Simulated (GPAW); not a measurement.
Runs of GPAW 26.7.0 on HfS2. Symmetry: P-3m1, No. 164, trigonal system. Conventional cell: a = 3.640 Å, b = 3.640 Å, c = 6.056 Å, α = 90.00°, β = 90.00°, γ = 120.00°. Hf (site symmetry -3m) has 6 S at 2.54 Å as nearest neighbours. Around S (site symmetry 3m) lie 3 Hf at 2.54 Å. The cell is a database's computed one.

```tsv
task	level	potentials or basis	spin	cell	cutoff (eV)	maxiter	optimizer	fmax	max steps	target pressure	grid spacing	other keys	gap on the mesh (eV)	pressure (GPa)	largest force (eV/Å)
relaxation of cell and atoms	RPBE	the program's PAW data sets (release 1.2.1) made for this functional, pw	off	relaxed to 20 GPa	600	150	BFGS	0.02 eV/Å	100	20 GPa	-	-	none	20.0	-
single point	PBE	GPAW PAW data sets (gpaw-data 1.2.1), pw	off	as given	1200	75	-	-	-	-	-	several, not listed	1.28	2.1	0.24
single point	PBE	GPAW PAW data sets (gpaw-data 1.2.1), pw	off	as given	700	80	-	-	-	-	-	several, not listed	1.28	2.1	0.24
relaxation of cell and atoms	BP86	PAW data sets generated in the run's folder for this functional, pw	off	relaxed	600	150	BFGS	0.01 eV/Å	100	-	-	-	(b)	0.0	-
band structure	PBE	GPAW PAW data sets (gpaw-data 1.2.1), fd	off	as given	-	150	-	-	-	-	0.2 Å	-	1.28	-	(c)
band structure	M06-L	GPAW PAW data sets (gpaw-data 1.2.1), pw	SOC, no magnetisation	as given	600	150	-	-	-	-	-	-	1.66	0.3	0.24
band structure	LDA	the program's PAW data sets (release 1.2.1) made for this functional, newer versions, pw	off	as given	600	150	-	-	-	-	-	-	1.11	(a)	0.22
single point	PBE	GPAW PAW data sets (gpaw-data 1.2.1), pw	off	as given	900	50	-	-	-	-	-	several, not listed	1.28	2.1	0.24
```

Alike in all rows: k mesh 6 × 6 × 3; smearing fermi-dirac 0.05 eV.

Fill in the values left out.

(a) -3.8; (b) 1.34; (c) 0.14.

Caveats: spin-orbit coupling is left out, which moves the levels of the heavy elements (some runs); this functional lacks dispersion, which binds the layers, so the pressure and a relaxed spacing across them are unreliable (some runs); an odd mesh through Γ misses points on the zone boundary, where band edges often lie (some runs); the real-space grid changes only in steps as the cell moves (some runs); the mesh misses the band edges, which the band path finds closer together (some runs); the real-space grid adds noise to forces (some runs).

A k mesh can miss the band edges, and rows without SOC leave out spin-orbit coupling on Hf.

A gap of «none» marks a metal or a gap under the smearing width.

Wall time of the runs with 3 atoms in the input: PBE single point (3 runs), 20 to 42 s each; LDA band structure, 94 s; RPBE cell relaxation, 2.3 min; PBE band structure, 3.8 min; M06-L band structure, 5.1 min; BP86 cell relaxation, 9.3 min. They ran on one thread of Arm Neoverse V2. Each time covers all that its run computed. The hosts were shared with other jobs, which can slow a run.
